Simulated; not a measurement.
# Si: equation of state with LDA

Crystal: Si.

```
Si
1.0
    -3.32544    3.32544    1.92239
     3.32544   -3.32544    1.92239
     3.32544    3.32544   -1.92239
Si
4
Cartesian
  -2.1363 2.1363 1.9224
  2.1363 -2.1363 1.9224
  2.1363 2.1363 1.9224
  1.1892 1.1892 0.0000
```

This isn't the form of Si at room conditions, which is diamond.

```
Program             : unnamed code
Task                : equation of state
Functional          : LDA
Potentials or basis : built-in PAW
Cutoff              : 420 eV
Density cutoff      : 1680 eV
k mesh              : 8 × 8 × 8
Occupations         : fermi-dirac, width 0.05 eV
Spin                : no spin polarisation
```

- Equilibrium volume: 20.80 Å³/atom
- Bulk modulus at fixed shape and positions: 89 GPa
- Pressure derivative of the bulk modulus: 4.2

Energy against volume, from the lowest point:
```
volume (Å³/atom)  energy (meV/atom)
          19.983               9.57
          20.409               2.13
          20.834               0.00
          21.259               2.66
          21.684               9.63
          22.109              20.47
          22.534              34.77
```

All runs of the series together: 71 s on 2 threads of Intel(R) Xeon(R) Processor @ 2.50GHz (Skylake/Cascade Lake), with other jobs on the host.

Caveat: the cell was scaled at fixed shape and fractional positions, which overstates the stiffness of a crystal with free parameters, most of all of layers and chains.
